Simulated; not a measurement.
A plane-wave DFT run (scalar-relativistic PAW potentials unless the input names others): input and command.

```yaml
crystal:
  lattice:
    - [5.9342629277, 0.0, 0.0]
    - [0.0, 2.9671314639, -2.9671314639]
    - [0.5934262928, 8.6046812452, 9.198107538]
  atoms:
    - { symbol: Pb, position: [-0.0249983333, 0.0249983333, 0.2499833333] }
    - { symbol: Pb, position: [0.458335, 0.541665, 0.41665] }
    - { symbol: Pb, position: [-0.0583316667, 0.0583316667, 0.5833166667] }
    - { symbol: Pb, position: [0.4250016667, 0.5749983333, 0.7499833333] }
    - { symbol: Pb, position: [-0.091665, 0.091665, 0.91665] }
    - { symbol: Pb, position: [0.4916683333, 0.5083316667, 0.0833166667] }
    - { symbol: S, position: [0.4750016667, 0.0249983333, 0.2499833333] }
    - { symbol: S, position: [-0.041665, 0.541665, 0.41665] }
    - { symbol: S, position: [0.4416683333, 0.0583316667, 0.5833166667] }
    - { symbol: S, position: [-0.0749983333, 0.5749983333, 0.7499833333] }
    - { symbol: S, position: [0.408335, 0.091665, 0.91665] }
    - { symbol: S, position: [-0.0083316667, 0.5083316667, 0.0833166667] }
basis:
  ecutwfc: 420
kpoints:
  mp_grid: { grid: [6, 8, 3] }
hamiltonian:
  xc: b3-lyp
  dispersion: d3bj
scf:
  occupations: { method: gaussian, width: 0.03 }
  max_iter: 60
output:
  forces: true
  eigenvalues: true
  stress: true
```

```bash
dft run input.yaml --threads 2 --pin off --max-ram 5120MiB --backend cpu --events-out ev --progress --plain --runs-dir out
```

What is wrong with this input?

The program refuses it, because of an unknown functional (hamiltonian.xc: "pbe" → "b3-lyp"; the functional meant is spelt b3lyp). With the sound run's settings it is accepted.

Abridged log:
```
Error: YAML parse error: error: line 24 column 7: hamiltonian.xc: unknown variant `b3-lyp`, expected one of `lda`, `lda-pw`, `pw92`, `pbe`, `pbesol`, `rpbe`, `revpbe`, `blyp`, `pbe0`, `revpbe0`, `b3lyp`, `b3lyp5`, `hse06`, `wpbeh`, `hiss`, `lc_wpbe`, `cam_b3lyp`, `hf`, `r2scan`, `r2scanh`, `r2scan0`, `r2scan50`
  --> <input>:24:7
   |
22 |   mp_grid: { grid: [6, 8, 3] }
23 | hamiltonian:
24 |   xc: b3-lyp
   |       ^ hamiltonian.xc: unknown variant `b3-lyp`, expected one of `lda`, `lda-pw`, `pw92`, `pbe`, `pbesol`, `rpbe`, `revpbe`, `blyp`, `pbe0`, `revpbe0`, `b3lyp`, `b3lyp5`, `hse06`, `wpbeh`, `hiss`, `lc_wpbe`, `cam_b3lyp`, `hf`, `r2scan`, `r2scanh`, `r2scan0`, `r2scan50`
25 |   dispersion: d3bj
26 | scf:
   |
```